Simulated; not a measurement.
TaW:

```
W Ta
1.0
     1.61413   -2.30703    0.00000
     1.61413    2.30703    0.00000
     0.00000    0.00000    4.52140
W Ta
1 1
Direct
  0.50000 0.50000 0.50000
  0.00000 0.00000 0.00000
```

The cell comes from a database or a generator and needn't be the stable form of this composition.

| Property | Result |
| --- | --- |
| Program | unnamed code |
| Task | relaxation of cell and atoms |
| Functional | PBEsol |
| Dispersion | D3(BJ) |
| Potentials or basis | built-in PAW |
| Cutoff | 420 eV (not typed: the program's choice for these potentials) |
| k mesh | 10 × 10 × 6 |
| Occupations | fermi-dirac, width 0.05 eV |
| Spin | no spin polarisation |

At the start: volume 16.84 Å³/atom.

Task: Where does the relaxation end?

Result: It ends after 8 steps and the volume is 16.06 Å³/atom (-4.6 %); space group Cmmm (No. 65, to 0.05 Å).

The path:
| step | energy change (eV) | largest force (eV/Å) | volume (Å³) |
| --- | --- | --- | --- |
| 1 | 0.0000 | 0.0000 | 33.67 |
| 2 | -0.0611 | 0.0000 | 32.29 |
| 3 | -0.0620 | 0.0000 | 32.10 |
| 4 | -0.0621 | 0.0000 | 32.11 |
| 5 | -0.0621 | 0.0000 | 32.12 |
| 6 | -0.0616 | 0.0000 | 32.12 |
| 7 | -0.0616 | 0.0000 | 32.11 |
| 8 | -0.0616 | 0.0000 | 32.11 |

Final structure:
```cif
data_structure
_symmetry_space_group_name_H-M 'P 1'
_symmetry_Int_Tables_number 1
_cell_length_a 2.7652
_cell_length_b 2.7652
_cell_length_c 4.4604
_cell_angle_alpha 90.000
_cell_angle_beta 90.000
_cell_angle_gamma 109.694
_cell_volume 32.11
loop_
_atom_site_label
_atom_site_type_symbol
_atom_site_fract_x
_atom_site_fract_y
_atom_site_fract_z
_atom_site_occupancy
W1 W 0.50000 0.50000 0.50000 1
Ta1 Ta 0.00000 0.00000 0.00000 1
```

Caveat: the plane-wave basis is chosen anew once the cell has moved, so the energies of steps on either side of that aren't comparable; pairwise dispersion overbinds metals, which lowers pressure and volume; the PAW data sets come from PBE, with cores solved anew for the run's functional, which leaves a small shift of forces and pressure.

Run time: the PBEsol+D3(BJ) cell relaxation behind this (2 atoms in its input) took 47 s on 2 threads of AMD EPYC (Zen 3), with a peak memory of 0.41 GiB. The command was `dft run input.yaml --threads 2 --pin off --max-ram 5632MiB --backend cpu --events-out ev --progress --plain --runs-dir out`. The host was shared, so the time is rough. The program was a development build.
